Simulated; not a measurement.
**CsCdN₃O₆ — ¹⁴N nuclear quadrupole resonance**

Cell: an entry of the Crystallography Open Database (COD), its atoms then relaxed with PBE in this cell.

```xyz
11
Lattice="3.8653 2.2316 3.1390 -3.8653 2.2316 3.1390 0.0000 -4.4632 3.1390" Properties=species:S:1:pos:R:3 pbc="T T T"
Cs    0.0000    0.0000    5.2321
Cd    0.0000    0.0000    0.1883
N    -0.1208   -1.8592    1.8311
N     1.6705    0.8250    1.8311
N    -1.5497    1.0342    1.8311
O     3.0313   -0.6511    4.7752
O    -0.9517    2.9507    4.7752
O    -2.0796   -2.2996    4.7752
O     0.6654   -1.9086    2.7960
O     1.3202    1.5306    2.7960
O    -1.9856    0.3780    2.7960
```

Sites (sets of like atoms) are named by element and the number of their first atom in this list.

All values are calculated (DFT, PBE, plane waves and PAW, scalar-relativistic, 420 eV cutoff, Γ-centred 4×4×4 k-points, Fermi–Dirac smearing 0.02 eV), not measured.

¹⁴N: I = 1, Q = 20.44 mb (year-2017 value). Static lattice, zero field.

Question: Predict the zero-field ¹⁴N lines of each site.

Answer: For I = 1 the lines are ν± = (3/4)|C_Q|(1 ± η/3) and ν₀ = |C_Q|η/2.

```
site    atoms  V_zz (10²¹ V/m²)  C_Q (MHz)     η  line frequencies (MHz)
   N  3, 4, 5             -9.98      -4.93  0.22       0.550, 3.43, 3.98
```

At N V_zz points along the bisector of its two bonds (within 2°).

The relaxation (9 steps) took 94 s of wall time (94 s of CPU time) and 0.49 GiB at its peak, on 1 thread of Arm Neoverse V1 (aarch64; 8 cores open to the job, memory cap 3.0 GiB, no GPU), a shared host with a load of 0.3 a core.
